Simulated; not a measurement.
The system is HfPbO3.

```xyz
5
Lattice="4.1555 0.0000 0.0000 0.0000 4.1555 0.0000 0.0000 0.0000 4.1555" Properties=species:S:1:pos:R:3 pbc="T T T"
Pb    0.0000    0.0000    0.0000
Hf    2.0777    2.0777    2.0777
O     2.0777    2.0777    0.0000
O     2.0777    0.0000    2.0777
O     0.0000    2.0777    2.0777
```

The cell comes from a database or a generator and needn't be the stable form of this composition.

| Quantity | Value |
| --- | --- |
| Program | unnamed code |
| Task | relaxation of cell and atoms |
| Functional | PBEsol |
| Potentials or basis | built-in PAW |
| Cutoff | 420 eV (not typed: the program's choice for these potentials) |
| k mesh | 7 × 7 × 7 |
| Occupations | fermi-dirac, width 0.05 eV |
| Spin | no spin polarisation |

At the start: volume 14.35 Å³/atom.

How do energy, volume and symmetry change on relaxing?

It ends after 7 steps and the volume is 13.98 Å³/atom (-2.6 %); space group Pm-3m (No. 221, to 0.05 Å).

The path:
```tsv
step	energy change (eV)	largest force (eV/Å)	volume (Å³)
1	0.0000	0.0000	71.76
2	-0.0293	0.0000	69.05
3	-0.0323	0.0000	69.97
4	-0.0324	0.0000	69.94
5	-0.0266	0.0000	69.94
6	-0.0268	0.0000	69.88
7	-0.0266	0.0000	69.88
```

Final structure:
```
CELL_PARAMETERS angstrom
4.11885 0.00000 0.00000
0.00000 4.11885 0.00000
0.00000 0.00000 4.11885
ATOMIC_POSITIONS crystal
Pb 0.00000 0.00000 0.00000
Hf 0.50000 0.50000 0.50000
O 0.50000 0.50000 0.00000
O 0.50000 0.00000 0.50000
O 0.00000 0.50000 0.50000
```

Caveat: the plane-wave basis is chosen anew once the cell has moved, so the energies of steps on either side of that aren't comparable; the pressure holds a Pulay correction of +0.6 GPa for the finite cutoff; the PAW data sets come from PBE, with cores solved anew for the run's functional, which leaves a small shift of forces and pressure.

Timing: the PBEsol cell relaxation behind this (5 atoms in its input) took 13 s of wall time on 2 threads of Arm Neoverse V2, with a peak memory of 0.39 GiB. The command was `dft run input.yaml --threads 2 --pin off --max-ram 5632MiB --backend cpu --events-out ev --progress --plain --runs-dir out`. The host was shared with other jobs. The program was a development build.
